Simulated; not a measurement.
Na on a Gd site + Gd on a Na site in NaGdO2, calculated

Level of theory: PBE, collinear spin, scalar-relativistic; plane waves to 420 eV (PAW set soft_2), k-mesh 2×2×2 shifted by half a step.

The relaxed host crystal (Kohn–Sham gap 3.11 eV):

```yaml
crystal:
  lattice:
    - [-2.33875, 2.33875, 5.31451]
    - [2.33875, -2.33875, 5.31451]
    - [2.33875, 2.33875, -5.31451]
  atoms:
    - { symbol: Na, position: [0.50000, 0.50000, 0.00000] }
    - { symbol: Na, position: [0.25000, 0.75000, 0.50000] }
    - { symbol: Gd, position: [0.00000, 0.00000, 0.00000] }
    - { symbol: Gd, position: [0.75000, 0.25000, 0.50000] }
    - { symbol: O, position: [0.21976, 0.21976, 0.00000] }
    - { symbol: O, position: [0.96976, 0.46976, 0.50000] }
    - { symbol: O, position: [0.53024, 0.03024, 0.50000] }
    - { symbol: O, position: [0.78024, 0.78024, 0.00000] }
```

Supercell of 16 atoms, rows of the matrix [[0,0,-1],[-1,-1,-1],[-1,1,0]] times the cell vectors; Na on a Gd site at (0.000, 0.000, 0.000); Gd on a Na site at (0.250, 0.750, 0.500) in fractions of the cell above. Atoms are relaxed at the host's cell, from a start shaken by 0.03 Å near the defect.

Question: How does the lattice relax around the defect, and where do the electrons go?

Answer: Distances from the Na atom (Å), by shell of the perfect crystal:

```csv
shell,perfect crystal,"relaxed, charge 0"
6 O,2.35 (2.34 to 2.36),2.52 (2.30 to 2.68)
```

| charge | moment of the cell (μB) | gap of the cell on the mesh (eV) | carriers |
| --- | --- | --- | --- |
| 0 | 28.00 | 2.73 | none in the bands |

On this mesh the host's own supercell has a gap of 3.32 eV.

At charge 0 the unpaired electrons sit on atoms with moments (μB): 4 Gd of 6.73 to 6.77.

Formation energy of the neutral defect: 1.31 eV; no atoms are exchanged with the outside, so it hangs on no chemical potential.

Caveats: Gd without a U keeps its half-filled shell, but its 4f levels lie too near the Fermi level; open f or d shells may hold a state above the lowest; semilocal functionals make gaps too small, which shifts levels too; small supercell, so energies and levels can be off by tenths of an eV; one random start near the defect, so other minima are possible.

Cost: 4 of the runs behind this (inputs of 8 to 16 atoms) took 2.3 to 42 s of wall time each, on 8 threads of Arm Neoverse V2. Among them: PBE single point (16 atoms), 2.3 s; PBE cell relaxation (8 atoms), 25 s; PBE relaxation (16 atoms), 42 s. Launch command: `dft run input.yaml --threads 8 --pin off --max-ram 14336MiB --backend cpu --events-out ev --progress --plain --runs-dir out`. This isn't a like-for-like benchmark. The machines were shared with other jobs. The program was a development build.
